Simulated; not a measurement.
Input and command of a calculation (plane waves; scalar-relativistic PAW potentials unless the input names others):

```yaml
crystal:
  lattice:
    - [4.19236228, 0.0, 0.0]
    - [0.0, 4.19236228, 0.0]
    - [0.0, 0.0, 3.8809008224]
  atoms:
    - { symbol: Ba, position: [0.5, 0.5, 0.5] }
    - { symbol: Sc, position: [0.0, 0.0, 0.0] }
    - { symbol: O, position: [0.5, 0.0, 0.0] }
    - { symbol: O, position: [0.0, 0.5, 0.0] }
    - { symbol: F, position: [0.0, 0.0, 0.5] }
basis:
  ecutwfc: 420
kpoints:
  mp_grid: { grid: [6, 6, 6] }
hamiltonian:
  xc: pbe
scf:
  occupations: { method: gaussian, width: 0.05 }
  max_iter: "yes please"
output:
  forces: true
  eigenvalues: true
  stress: true
```

```bash
dft run input.yaml --threads 1 --pin off --max-ram 2560MiB --backend cpu --events-out ev --progress --plain --runs-dir out
```

Task: What will the program do with this input?

Result: The program refuses it, because of a value of the wrong type (scf.max_iter: not typed → "yes please"). Without that key it is accepted.

Abridged log:
```
Error: YAML parse error: error: line 20 column 13: invalid u64
  --> <input>:20:13
   |
18 | scf:
19 |   occupations: { method: gaussian, width: 0.05 }
20 |   max_iter: "yes please"
   |             ^ invalid u64
21 | output:
22 |   forces: true
   |
```